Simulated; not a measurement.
A first try at a projected density of states of GaSb, space group Immm, using the DFT code, driven from Python.

Script `pdos.py`:
```python
"""Which atoms and shells make the states of GaSb."""

import warnings

import dft
import numpy as np
from pymatgen.core import Lattice, Structure
from pymatgen.io.ase import AseAtomsAdaptor


def main() -> None:
    warnings.simplefilter("ignore", dft.DeckWarning)

    pmg_structure = Structure(
        Lattice([(-1.555901, 2.675003, 2.893313), (1.555901, -2.675003, 2.893313), (1.555901, 2.675003, -2.893313)]),
        ["Ga", "Sb"],
        [
            (0.0, 0.0, 0.0),
            (0.5, 0.5, 0.0),
        ],
    )
    cell = dft.Crystal.from_ase(AseAtomsAdaptor.get_atoms(pmg_structure))

    calc = cell.calculation()
    calc = calc.functional("pbesol")
    calc = calc.accuracy("low")
    calc = calc.kpoints(8, center="monkhorst-pack")
    calc = calc.occupations("fixed")
    calc = calc.mixing("msr1", preconditioner="resta")
    calc = calc.eigensolver("davidson", full_accuracy=True).scf(extra_bands=10)
    calc = calc.density_of_states(projected=True, energy_step=0.05)
    out = calc.run(threads=1, pin="off")
    summary = out.report

    dos = out.density_of_states()
    energy = np.asarray(dos.energies_ev) - dos.fermi_ev
    curves = {}
    for site in out.projected_density_of_states().sites:
        for shell in site.shells:
            weight = sum(np.sum(curve.g_bin_mean_per_ev, axis=0) for curve in shell.curves)
            name = f"{site.species} {shell.label}"
            curves[name] = curves.get(name, 0) + weight

    step = energy[1] - energy[0]
    windows = [(-8, -4), (-4, 0), (0, 6)]
    print("states by shell in windows of E - E_F (eV):", windows)
    for name, g in curves.items():
        print(f"{name:8s}", " ".join(f"{step * g[(energy >= a) & (energy < b)].sum():8.3f}" for a, b in windows))
    filled = (energy < 0) & (energy > -8)
    for name, g in curves.items():
        if g[filled].sum() * step > 0.5:
            print(f"centre of {name}: {np.average(energy[filled], weights=g[filled]):.2f} eV")


if __name__ == "__main__":
    main()
```

Output of `python pdos.py`:
```text
RunWarning: iter 1: σ=0 fill of 14 bands saw a band overlap (occupied 11.6542 eV > unoccupied 7.3457 eV) — on an unconverged iterate often a transient of an unconverged empty band; one that stands at the close is told there (band_overlap_at_count); if the run fails to converge, the spectrum is likely genuinely [...]
RunWarning: the bands overlap at the fill by count (14 filled at each k-point of a channel): the highest filled level, 11.656635 eV at k-index 75, stands 4.3041 eV over the lowest empty one, 7.352514 eV at k-index 90, so that a fill of the lowest levels lies lower and no gap is reported. A metal, or a carrier in a [...]
states by shell in windows of E - E_F (eV): [(-8, -4), (-4, 0), (0, 6)]
Ga 4S       0.744    0.446    0.251
Ga 4P       0.651    1.175    2.987
Ga 3D       0.005    0.007    0.004
Sb 5S       0.253    0.184    0.241
Sb 5P       1.306    2.029    1.869
Sb 4D       0.002    0.003    0.003
centre of Ga 4S: -4.80 eV
centre of Ga 4P: -3.29 eV
centre of Sb 5P: -3.60 eV
```
(Warnings from the package without file and line, shortened.)

The script ran to its end, but the result can't be trusted. Why?

The fault: fixed occupations, though the bands overlap at this level of theory. Mended:

```diff
--- before
+++ after
@@ -27,3 +27,3 @@
     calc = calc.kpoints(8, center="monkhorst-pack")
-    calc = calc.occupations("fixed")
+    calc = calc.occupations("fermi_dirac", width=0.1)
     calc = calc.mixing("msr1", preconditioner="resta")
```

With that change:

`python pdos.py` gives:
```text
states by shell in windows of E - E_F (eV): [(-8, -4), (-4, 0), (0, 6)]
Ga 4S       0.877    0.413    0.465
Ga 4P       0.241    1.126    2.702
Ga 3D       0.004    0.008    0.005
Sb 5S       0.216    0.187    0.304
Sb 5P       0.694    2.172    2.141
Sb 4D       0.001    0.003    0.004
centre of Ga 4S: -4.67 eV
centre of Ga 4P: -2.60 eV
centre of Sb 5P: -2.79 eV
```

These settings explore the input space; cutoff and mesh may be short of convergence. This cell is a computed structure, which may not be the phase found in nature. Curves are summed over the cell's atoms. Only shells that the potentials hold have channels, so projections don't add up to the total, least of all where a shell is missing (p of most metals); heights and places of peaks move with the mesh. The density of states is complete only as far up as bands were computed. A band centre counts only the states inside the window taken. It ran for 12 s on 1 thread of Arm Neoverse V1 (shared host), peak memory 0.46 GiB.
